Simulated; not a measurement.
The system is Ag2O.

```xyz
3
Lattice="3.2475 -0.0209 0.0117 -1.6418 2.7554 0.0034 0.0182 0.0166 5.0111" Properties=species:S:1:pos:R:3 pbc="T T T"
Ag    0.0009    1.8418    3.5772
Ag    1.6229    0.9093    1.4490
O     0.0000    0.0000    0.0000
```

The cell comes from a database or a generator and needn't be the stable form of this composition.

The cell isn't the ideal one: cell strained at random at fixed volume.

```yaml
Program: an electronic-structure code
Task: relaxation of cell and atoms
Functional: HSE03
Potentials_or_basis: built-in PAW
Cutoff: "420 eV (not typed: the program's choice for these potentials)"
k_mesh: 5 × 5 × 3
Occupations: gaussian, width 0.05 eV
Spin: no spin polarisation
```

At the start: volume 14.89 Å³/atom.

**Question.** How do energy, volume and symmetry change on relaxing?

**Answer.** It ends after 10 steps and the volume is 14.68 Å³/atom (-1.4 %); space group P-1 (No. 2, to 0.05 Å).

Step by step:
```csv
step,energy change (eV),largest force (eV/Å),volume (Å³)
1,0.0000,0.3708,44.67
2,-0.0364,0.0892,43.76
3,-0.0396,0.0109,43.81
4,-0.0401,0.0188,43.88
5,-0.0399,0.0120,44.05
6,-0.0400,0.0038,44.01
7,-0.0401,0.0036,44.01
8,-0.0402,0.0057,44.01
9,-0.0401,0.0003,44.03
10,-0.0402,0.0003,44.03
```

Final structure:
```
Ag O
1.0
     3.25856   -0.00283    0.01315
    -1.63163    2.84174    0.02648
     0.02174    0.06159    4.75839
Ag O
2 1
Direct
  0.33065 0.66345 0.71731
  0.66935 0.33655 0.28269
  0.00000 0.00000 0.00000
```

Caveat: the k mesh is coarse (spacing up to 0.46 Å⁻¹), so the values aren't converged, least of all with exact exchange; the plane-wave basis is chosen anew once the cell has moved, so the energies of steps on either side of that aren't comparable; the pressure holds a Pulay correction of +0.3 GPa for the finite cutoff; the PAW data sets come from PBE, with cores solved anew for the run's functional, which leaves a small shift of forces and pressure.

The HSE03 cell relaxation behind this (3 atoms in its input) took 9.1 min of wall time on 2 threads of Intel Xeon at 2.5 GHz (Skylake/Cascade Lake), with a peak memory of 1.1 GiB. Command: `dft run input.yaml --threads 2 --pin off --max-ram 5632MiB --backend cpu --events-out ev --progress --plain --runs-dir out`. The host was shared, so the time is rough. The program was a development build.
